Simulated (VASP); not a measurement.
# Si2N2O (Sinoite) (Cmc2_1) in VASP: notebook

Runs on Si2N2O (Sinoite). Level: PBEsol. Tasks: single point.

Program: VASP 6.6.1. These are calculated values, not measurements. Logs are shortened: lines on timing, memory, paths and dates and some standing lists are left out, and cuts for length are marked.

## 1. The undisturbed crystal

Symmetry: Cmc2_1, No. 36, orthorhombic system. Conventional cell: a = 8.869 Å, b = 5.493 Å, c = 4.849 Å, α = 90.00°, β = 90.00°, γ = 90.00°. Around Si (site symmetry 1) lie 1 O at 1.65 Å and 3 N at 1.67 to 1.76 Å. O (site symmetry m) is surrounded by 2 Si at 1.65 Å. Around N (site symmetry 1) lie 3 Si at 1.67 to 1.76 Å.

## 2. Single point, PBEsol

INCAR

```
PREC = Accurate
ENCUT = 450
EDIFF = 1E-4
ISMEAR = 0
SIGMA = 0.05
LREAL = False
LASPH = True
NELM = 100
ALGO = Normal
ISIF = 2
LWAVE = False
LCHARG = False
GGA = PS
ADDGRID = False
```

KPOINTS

```
Automatic mesh
0
Gamma
  3 3 3
```

POSCAR

```
Si2N2O
1.0
    4.4345000000     -2.7465000000      0.0000000000
    4.4345000000      2.7465000000      0.0000000000
    0.0000000000      0.0000000000      4.8490000000
Si O N
4 2 4
Direct
    0.0327150000      0.3132170000      0.2437050000
    0.9546230000      0.6717950000      0.7300690000
    0.6838960000      0.9511570000      0.2380280000
    0.3355470000      0.0096600000      0.7458680000
    0.7771300000      0.2224410000      0.2793410000
    0.2073350000      0.7847830000      0.7801690000
    0.1029240000      0.3148440000      0.9005620000
    0.9145430000      0.6550820000      0.3864080000
    0.6521980000      0.9094290000      0.8792720000
    0.3567230000      0.0732840000      0.3779720000
```

Potentials or basis: VASP PAW PBE potentials, release 64 (Si, O, N).

Run with:

```sh
cat potpaw_PBE.64/Si/POTCAR potpaw_PBE.64/O/POTCAR potpaw_PBE.64/N/POTCAR > POTCAR
mpirun -np 1 vasp_std > vasp.out
```

OUTCAR:

```text
PREC = Accurate
   ENCUT = 450
   EDIFF = 1E-4
   ISMEAR = 0
   LREAL = False
   LASPH = True
   NELM = 100
   ISIF = 2
   GGA = PS

 Found     14 irreducible k-points:

 Following reciprocal coordinates:
            Coordinates               Weight
  0.000000  0.000000  0.000000      1.000000
  0.333333 -0.000000  0.000000      2.000000
  0.000000 -0.333333  0.000000      2.000000
  0.333333  0.333333  0.000000      2.000000
 -0.333333  0.333333  0.000000      2.000000
  0.000000  0.000000  0.333333      2.000000
   k-points           NKPTS =     14   k-points in BZ     NKDIM =     14   number of bands    NBANDS=     30
   number of dos      NEDOS =    301   number of ions     NIONS =     10
   total plane-waves  NPLWV =  46656
   dimension x,y,z NGX =    36 NGY =   36 NGZ =   36
   dimension x,y,z NGXF=    72 NGYF=   72 NGZF=   72
   ions per type =               4   2   4
   NGX,Y,Z   is equivalent  to a cutoff of  11.47, 11.47, 12.34 a.u.
   NGXF,Y,Z  is equivalent  to a cutoff of  22.95, 22.95, 24.68 a.u.
 SYSTEM =  unknown system
   PREC   = accura    normal or accurate (medium, high low for compatibility)
   ISTART =      0    job   : 0-new  1-cont  2-samecut
   ICHARG =      2    charge: 1-file 2-atom 10-const
   ISPIN  =      1    spin polarized calculation?
   LNONCOLLINEAR =      F non collinear calculations
   LSORBIT =      F    spin-orbit coupling
   LASPH  =      T    aspherical Exc in radial PAW
   ENCUT  =  450.0 eV  33.07 Ry    5.75 a.u.   9.02  9.02  8.39*2*pi/ulx,y,z
   NELM   =    100;   NELMIN=  2; NELMDL= -5     # of ELM steps
   EDIFF  = 0.1E-03   stopping-criterion for ELM
   LREAL  =      F    real-space projection
   EDIFFG = 0.1E-02   stopping-criterion for IOM
   NSW    =      0    number of steps for IOM
   IBRION =     -1    ionic relax: 0-MD 1-quasi-New 2-CG
   NFREE  =      0    steps in history (QN), initial steepest desc. (CG)
   ISIF   =      2    stress and relaxation
   ISYM   =      2    0-nonsym 1-usesym 2-fastsym
   POTIM  = 0.5000    time-step for ionic-motion
   TEBEG  =    0.0;   TEEND  =   0.0 temperature during run
   PSTRESS=    0.0 pullay stress
   NELECT =      48.0000    total number of electrons
   NUPDOWN=      -1.0000    fix difference up-down
   EMIN   =  10.00;   EMAX   =-10.00  energy-range for DOS
   EFERMI =   0.00;   METHOD = LEGACY
   ISMEAR =     0;   SIGMA  =   0.05  broadening in eV -4-tet -1-fermi 0-gaus
   EFERMI_NEDOS =   21; number of points for ismear=-14 and -15
   IALGO  =     38    algorithm
   IMIX   =      4    mixing-type and parameters
     AMIX     =   0.40;   BMIX     =  1.00
     AMIX_MAG =   1.60;   BMIX_MAG =  1.00
  volume/ion in A,a.u.               =      11.81        79.71
  Fermi-wavevector in a.u.,A,eV,Ry     =   1.212606  2.291493 20.006192  1.470414
  Thomas-Fermi vector in A             =   2.348085
   LORBIT       =      0    0 simple, 1 ext, 2 COOP (PROOUT), +10 PAW based schemes
   GGA     = PS    functional components
   LHFCALC =     F    Hartree Fock is set to
   AEXX    =    0.0000 exact exchange contribution
   IVDW    =     0    specifies the selected vdW correction
   LEPSILON=     F    determine dielectric tensor
   LRPA    =     F    only Hartree local field effects (RPA)
 non-spin polarized calculation
 Gauss-broadening in eV      SIGMA  =   0.05
  energy-cutoff  :      450.00
  volume of cell :      118.12
 maximum number of plane-waves:      2581
   NGX = 19   NGY = 19   NGZ = 17

 number of electron      47.9999999 magnetization

 Free energy of the ion-electron system (eV)
  ---------------------------------------------------
  ext. energy  EPLUGINS =         0.00000000
  ---------------------------------------------------
  free energy    TOTEN  =       -84.13862156 eV

  energy without entropy =      -84.13862156  energy(sigma->0) =      -84.13862156

 E-fermi :   4.2727     XC(G=0): -10.0205

 val. band max:        3.9645521184   @ k =   0.0000   0.0000   0.3333
 cond. band min:       8.9296317173   @ k =   0.0000   0.0000   0.0000
 fundamental gap:      4.9650795989
 Fermi energy:         4.2727424485

 k-point     1 :       0.0000    0.0000    0.0000
  band No.  band energies     occupation
      1     -15.1368      2.00000
      2     -14.5239      2.00000
      3     -12.3827      2.00000
      4     -10.9196      2.00000
      5     -10.5240      2.00000
      6      -9.9090      2.00000
      7      -4.9940      2.00000
      8      -4.8542      2.00000
      9      -4.3816      2.00000
     10      -2.3449      2.00000
     11      -1.7002      2.00000
     12      -1.5739      2.00000
     13      -1.1591      2.00000
     14      -0.6090      2.00000
     15      -0.0145      2.00000
     16       0.7287      2.00000
     17       1.2611      2.00000
     18       1.7345      2.00000
     19       1.9693      2.00000
     20       2.2301      2.00000
     21       2.4358      2.00000
     22       2.6447      2.00000
     23       3.3066      2.00000
     24       3.9414      2.00000
     25       8.9296      0.00000
     26      10.0688      0.00000
     27      10.4622      0.00000
     28      11.3488      0.00000
     29      11.8012      0.00000
     30      12.1812      0.00000

 k-point     2 :       0.3333   -0.0000    0.0000
  band No.  band energies     occupation
      1     -14.9643      2.00000
      2     -14.5513      2.00000
      3     -12.4663      2.00000
      4     -11.5378      2.00000
      5     -10.4435      2.00000
      6      -9.6787      2.00000
      7      -4.9545      2.00000
      8      -4.2528      2.00000
      9      -3.5824      2.00000
     10      -2.6735      2.00000
     11      -2.1146      2.00000
     12      -1.6266      2.00000
     13      -1.0639      2.00000
     14      -0.3215      2.00000
     15       0.0197      2.00000
     16       0.6012      2.00000
     17       1.0669      2.00000
     18       1.2747      2.00000
     19       1.7060      2.00000
     20       1.8168      2.00000
     21       2.2717      2.00000
     22       2.7182      2.00000
     23       3.1952      2.00000
     24       3.8500      2.00000
     25       9.9071      0.00000
     26      10.4052      0.00000
     27      10.5711      0.00000
     28      11.3512      0.00000
     29      11.7701      0.00000
     30      12.1889      0.00000

 k-point     3 :       0.0000   -0.3333    0.0000
  band No.  band energies     occupation
      1     -14.9766      2.00000
      2     -14.5505      2.00000
      3     -12.4075      2.00000
      4     -11.5845      2.00000
      5     -10.4279      2.00000
      6      -9.6888      2.00000
      7      -4.9607      2.00000
      8      -4.4476      2.00000
      9      -3.4174      2.00000
     10      -2.6765      2.00000
     11      -2.0816      2.00000
     12      -1.5082      2.00000
     13      -1.1533      2.00000
     14      -0.3315      2.00000
     15       0.0875      2.00000
     16       0.4991      2.00000
     17       1.1331      2.00000
     18       1.2453      2.00000
     19       1.6497      2.00000
     20       1.9102      2.00000
     21       2.3205      2.00000
     22       2.6141      2.00000
     23       3.3328      2.00000
     24       3.6800      2.00000
     25      10.0409      0.00000
     26      10.3644      0.00000
     27      10.7328      0.00000
     28      11.4340      0.00000
     29      11.7688      0.00000
     30      12.0276      0.00000

 k-point     4 :       0.3333    0.3333    0.0000
  band No.  band energies     occupation
      1     -14.8698      2.00000
      2     -14.5338      2.00000
      3     -12.9608      2.00000
      4     -10.9016      2.00000
      5     -10.5044      2.00000
      6      -9.8799      2.00000
      7      -5.0906      2.00000
      8      -3.8913      2.00000
      9      -3.7252      2.00000
     10      -2.5608      2.00000
     11      -2.1561      2.00000
     12      -1.6342      2.00000
     13      -1.1179      2.00000
     14      -0.9947      2.00000
     15       0.5313      2.00000
     16       0.7241      2.00000
     17       1.0842      2.00000
     18       1.1809      2.00000
     19       1.5574      2.00000
     20       1.9092      2.00000
     21       2.2351      2.00000
     22       2.8205      2.00000
     23       3.5389      2.00000
     24       3.7274      2.00000
     25       9.8034      0.00000
     26      10.2308      0.00000
     27      10.7502      0.00000
     28      11.2397      0.00000
     29      11.5514      0.00000
     30      12.0364      0.00000

 k-point     5 :      -0.3333    0.3333    0.0000
  band No.  band energies     occupation
      1     -14.8217      2.00000
      2     -14.5476      2.00000
      3     -12.8495      2.00000
      4     -11.3885      2.00000
      5     -10.4523      2.00000
      6      -9.7095      2.00000
      7      -5.0017      2.00000
      8      -3.4432      2.00000
      9      -3.0824      2.00000
     10      -2.8472      2.00000
     11      -2.5807      2.00000
     12      -2.0645      2.00000
     13      -0.7888      2.00000
     14      -0.6384      2.00000
     15       0.2494      2.00000
     16       0.5663      2.00000
     17       0.8908      2.00000
     18       1.2818      2.00000
     19       1.5026      2.00000
     20       2.0175      2.00000
     21       2.1032      2.00000
     22       2.6332      2.00000
     23       3.2483      2.00000
     24       3.6234      2.00000
     25      10.1378      0.00000
     26      10.7132      0.00000
     27      11.0838      0.00000
     28      11.2264      0.00000
     29      11.9451      0.00000
     30      12.2303      0.00000

 k-point     6 :       0.0000    0.0000    0.3333
  band No.  band energies     occupation
      1     -14.9608      2.00000
      2     -14.6499      2.00000
      3     -12.1148      2.00000
      4     -11.3503      2.00000
      5     -10.4072      2.00000
      6     -10.1253      2.00000
      7      -5.4796      2.00000
      8      -5.4016      2.00000
      9      -2.9140      2.00000
     10      -2.2665      2.00000
     11      -1.7735      2.00000
     12      -1.4757      2.00000
     13      -0.7033      2.00000
     14      -0.2248      2.00000
     15      -0.0315      2.00000
     16       0.5290      2.00000
     17       1.1970      2.00000
     18       1.3985      2.00000
     19       1.8478      2.00000
     20       2.1070      2.00000
     21       2.2050      2.00000
     22       2.5786      2.00000
     23       3.5598      2.00000
     24       3.9646      2.00000
     25       9.7972      0.00000
     26      10.1069      0.00000
     27      10.1631      0.00000
     28      10.3888      0.00000
     29      11.0367      0.00000
     30      11.2652      0.00000

 [... further k-points ...]

------------------------ aborting loop because EDIFF is reached ----------------------------------------

  FORCE on cell =-STRESS in cart. coord.  units (eV):
  Direction    XX          YY          ZZ          XY          YZ          ZX
  --------------------------------------------------------------------------------------
  -------------------------------------------------------------------------------------
  Total       -0.1514315      6.1369804      2.0071153     -3.8996387      0.2857154      0.7507481
  in kB       -2.0540949     83.2451383     27.2255370    -52.8966916      3.8755894     10.1835308
  external PRESSURE =      36.1388601 kB  Pullay stress =       0.0000000 kB

 VOLUME and BASIS-vectors are now :
 -----------------------------------------------------------------------------
  energy-cutoff  :      450.00
  volume of cell :      118.12
      direct lattice vectors                 reciprocal lattice vectors
     4.434500000 -2.746500000  0.000000000     0.112752283 -0.182049882  0.000000000
     4.434500000  2.746500000  0.000000000     0.112752283  0.182049882  0.000000000
     0.000000000  0.000000000  4.849000000     0.000000000  0.000000000  0.206228088

 POSITION                                       TOTAL-FORCE (eV/Angst)
 -----------------------------------------------------------------------------------
      1.53404      0.77040      1.18173         0.287855     -0.483567     -0.681169
      7.21235     -0.77679      3.54010         1.388257     -3.447289      1.531641
      7.25064      0.73403      1.15420         2.247236      2.736458     -1.739948
      1.53082     -0.89505      3.61671        -0.871160      1.997904     -2.841743
      4.43260     -1.52345      1.35452        -1.698147     -0.594731      0.408454
      4.39955      1.58596      3.78304        -2.134195     -0.271370      0.149798
      1.85259      0.58204      4.36683         1.766089      3.135415     -1.589398
      6.96050     -0.71261      1.87369        -0.995087     -2.041043      0.059772
      6.92503      0.70648      4.26359         1.147068     -2.005421      2.235992
      1.90687     -0.77847      1.83279        -1.137917      0.973645      2.466602
 -----------------------------------------------------------------------------------
    total drift:                               -0.000162     -0.001789      0.001840

  FREE ENERGIE OF THE ION-ELECTRON SYSTEM (eV)
  ---------------------------------------------------
  free  energy   TOTEN  =       -84.1386215558 eV

  energy  without entropy=      -84.1386215558  energy(sigma->0) =      -84.13862156
```

Run time: 16 s. Hardware: 1 thread of Intel Xeon 6975P-C (Granite Rapids), shared host; peak memory 0.21 GiB.

These settings aren't checked as converged: the numbers below hold their error.

Results:

```
Free energy            : -84.1386 eV
Largest force          : 4.020 eV/Å
Band gap on the k mesh : 4.97 eV, indirect (least direct gap 4.99 eV)
```

Caveat: the k mesh is coarse (spacing up to 0.45 Å⁻¹), so the values aren't converged; the cutoff is under 1.25 times the usual one of these potentials, so pressure, stress and relaxed cells hold a basis-set (Pulay) error; the PAW data sets were made with another functional, which shifts forces and pressure a little; an odd mesh through Γ misses points on the zone boundary, where band edges often lie.

## 3. Single point, PBEsol

Edit INCAR of step 2 so:

```diff
@@ -2,3 +2,3 @@
 ENCUT = 450
-EDIFF = 1E-4
+EDIFF = 1E-6
 ISMEAR = 0
```

KPOINTS is that of step 2.

POSCAR is that of step 2.

Potentials or basis: VASP PAW PBE potentials, release 64 (Si, O, N).

Run with:

```sh
cat potpaw_PBE.64/Si/POTCAR potpaw_PBE.64/O/POTCAR potpaw_PBE.64/N/POTCAR > POTCAR
mpirun -np 1 vasp_std > vasp.out
```

Wall time 20 s (1 thread of Intel Xeon 6975P-C (Granite Rapids), shared host); peak memory 0.2 GiB.

The run converged, but some of its settings lie outside the range that counts as converged, so its numbers aren't taken as properties of the crystal.

What came out:

```
Free energy            : -84.1386 eV
Largest force          : 4.020 eV/Å
Band gap on the k mesh : 4.97 eV, indirect (least direct gap 4.99 eV)
```

Caveat: the k mesh is coarse (spacing up to 0.45 Å⁻¹), so the values aren't converged; the cutoff is under 1.25 times the usual one of these potentials, so pressure, stress and relaxed cells hold a basis-set (Pulay) error; the PAW data sets were made with another functional, which shifts forces and pressure a little; an odd mesh through Γ misses points on the zone boundary, where band edges often lie.

## 4. Single point, PBEsol

Edit INCAR of step 3 so:

```diff
@@ -2,3 +2,3 @@
 ENCUT = 450
-EDIFF = 1E-6
+EDIFF = 1E-7
 ISMEAR = 0
@@ -6,3 +6,3 @@
 LREAL = False
-LASPH = True
+LASPH = False
 NELM = 100
```

KPOINTS is that of step 3.

POSCAR is that of step 3.

Run with:

```sh
cat potpaw_PBE.64/Si/POTCAR potpaw_PBE.64/O/POTCAR potpaw_PBE.64/N/POTCAR > POTCAR
mpirun -np 1 vasp_std > vasp.out
```

Run time: 19 s. Hardware: 1 thread of Intel Xeon 6975P-C (Granite Rapids), shared host; peak memory 0.2 GiB.

The run converged, but some of its settings lie outside the range that counts as converged, so its numbers aren't taken as properties of the crystal.

Results:

| Quantity | Value |
| --- | --- |
| Free energy | -84.1339 eV |
| Largest force | 4.023 eV/Å |
| Band gap on the k mesh | 4.96 eV, indirect (least direct gap 4.98 eV) |

Caveat: the k mesh is coarse (spacing up to 0.45 Å⁻¹), so the values aren't converged; the cutoff is under 1.25 times the usual one of these potentials, so pressure, stress and relaxed cells hold a basis-set (Pulay) error; the PAW data sets were made with another functional, which shifts forces and pressure a little; an odd mesh through Γ misses points on the zone boundary, where band edges often lie.

## 5. For comparison

An earlier run on the cell as given: functional PBE; potentials or basis VASP PAW PBE potentials, release 64 (Si, O, N); cutoff 520 eV; k mesh 6 × 6 × 6; occupations fermi-dirac, width 0.05 eV; no spin polarisation.

* Pressure: 6.2 GPa
* Largest force: 2.204 eV/Å
* Band gap on the k mesh: 5.21 eV, direct
